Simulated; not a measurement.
## A short bond in TePtSe

```yaml
crystal:
  lattice:
    - [3.90767, 0.00000, 0.00000]
    - [-1.95383, 3.38414, 0.00000]
    - [0.00000, 0.00000, 5.34241]
  atoms:
    - { symbol: Te, position: [0.00000, 0.00000, 0.25261] }
    - { symbol: Pt, position: [0.33333, 0.66667, 0.99249] }
    - { symbol: Se, position: [0.66667, 0.33333, 0.75490] }
```

The cell is Materials Project entry mp-1217257, used as a structure alone.

Its shortest bond, of 2.589 Å between atom 2 (Pt) and the nearest image of atom 3 (Se), is scaled by moving both atoms along it, with the cell held and the other atoms too. The force apart is half the difference of the two atoms' forces along the bond; it holds the pull and push of their other neighbours too.

Computed with an electronic-structure code; functional PBE, scalar-relativistic. Settings: a Γ-centred 9×9×6 k mesh, Fermi–Dirac smearing of 0.05 eV, no spin polarisation. Methods: LAPW: all electrons, basis error target 1 meV/atom; PAW: frozen-core files, cutoff 420 eV.

Energies are extrapolated to zero smearing and count from the unscaled cell; pressure is positive in compression; gaps take the mesh and a band path. No temperature or zero-point motion is included.

Spin–orbit coupling is left out, which matters for the heavy atoms.

```json
{"bond (Å)": "2.589", "force apart (eV/Å)": "0.00", "P LAPW (GPa)": "2.03", "ΔE LAPW (eV/atom)": "0.000", "P PAW − LAPW (GPa)": "0.00", "ΔE PAW − LAPW (meV/atom)": "0.0", "force PAW − LAPW (eV/Å)": "0.000"}
{"bond (Å)": "2.433", "force apart (eV/Å)": "?", "P LAPW (GPa)": "3.30", "ΔE LAPW (eV/atom)": "0.034", "P PAW − LAPW (GPa)": "0.00", "ΔE PAW − LAPW (meV/atom)": "-0.1", "force PAW − LAPW (eV/Å)": "-0.002"}
{"bond (Å)": "2.278", "force apart (eV/Å)": "3.62", "P LAPW (GPa)": "6.52", "ΔE LAPW (eV/atom)": "0.159", "P PAW − LAPW (GPa)": "0.00", "ΔE PAW − LAPW (meV/atom)": "-0.3", "force PAW − LAPW (eV/Å)": "-0.003"}
```

Give the missing entry: row "2.433", column "force apart (eV/Å)".

1.41.

How do the Löwdin populations by LAPW change from the unscaled cell to the last row, on the two atoms of the bond?

Se3 4p 4.38 → 4.34 electrons an atom. These are projections on the shells that the free atoms fill; 0.22 e a cell lies outside them at the start and 0.24 e at the end.

Timing: 6 timed runs behind this (inputs of 3 atoms) took 14 s to 6.7 min of wall time each (median 69 s), on one thread of Arm Neoverse V2. Launch command: `dft run input.yaml --threads 1 --pin off --max-ram 3072MiB --backend cpu --events-out ev --progress --plain --runs-dir out`. The hosts were shared with other jobs. The program was a development build.
